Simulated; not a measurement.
A run of the program is set up as follows.

Contents of input.yaml:

```yaml
crystal:
  lattice:
    - [-1.9342985994, 1.9342985994, 3.2021112425]
    - [1.9342985994, -1.9342985994, 3.2021112425]
    - [1.9342985994, 1.9342985994, -3.2021112425]
  atoms:
    - { symbol: Ca, position: [0.0, 0.0, 0.0] }
    - { symbol: C, position: [0.40210728, 0.40210728, 0.0] }
    - { symbol: C, position: [0.59789272, 0.59789272, 0.0] }
hamiltonian:
  xc: lda
  pseudopotentials: { kind: paw }
kpoints:
  mp_grid: { grid: [10, 10, 10] }
scf:
  occupations: { method: fermi_dirac, width: 0.05 }
output:
  forces: true
  stress: true
  eigenvalues: true
  write_density: true
  write_potential: true
  elf: true
  volumetric_format: npy
relax:
  f_tol: 0.01
  max_steps: 40
  cell: { stress_tol: 0.05 }
```

Potentials or basis: built-in PAW.

The run is started by

```sh
$ dft run input.yaml --threads 2 --pin off --max-ram 5632MiB --backend cpu --events-out ev --progress --plain --runs-dir out
```

Question: Predict the relaxed cell.

Answer: a = 4.112 Å, b = 4.112 Å, c = 4.112 Å, α = 125.63°, β = 125.63°, γ = 80.50°.

Question: What does it give for the space group after relaxing (to 0.05 Å)?

Answer: I4/mmm (No. 139).

Question: Predict the relaxed volume.

Answer: 14.77 Å³/atom.

Question: Predict the band gap on the k mesh.

Answer: 0.87 eV, indirect (least direct gap 2.04 eV).

The path:
```tsv
step	energy change (eV)	largest force (eV/Å)	volume (Å³)
1	0.0000	0.0919	47.92
2	-0.0208	0.2932	41.70
3	-0.0567	0.0287	44.75
4	-0.0577	0.0124	44.46
5	-0.0578	0.0057	44.43
6	-0.0534	0.0101	44.43
7	-0.0537	0.0030	44.32
8	-0.0535	0.0028	44.32
```

Caveat: the plane-wave basis is chosen anew once the cell has moved, so the energies of steps on either side of that aren't comparable; the PAW data sets come from PBE, with cores solved anew for the run's functional, which leaves a small shift of forces and pressure. A k mesh can miss the band edges.

Cost: the LDA cell relaxation behind this (3 atoms in its input) took 16 s of wall time on 2 threads of Intel Xeon Platinum 8259CL (Skylake/Cascade Lake), with a peak memory of 0.44 GiB. The host was shared with other jobs. The program was a development build.
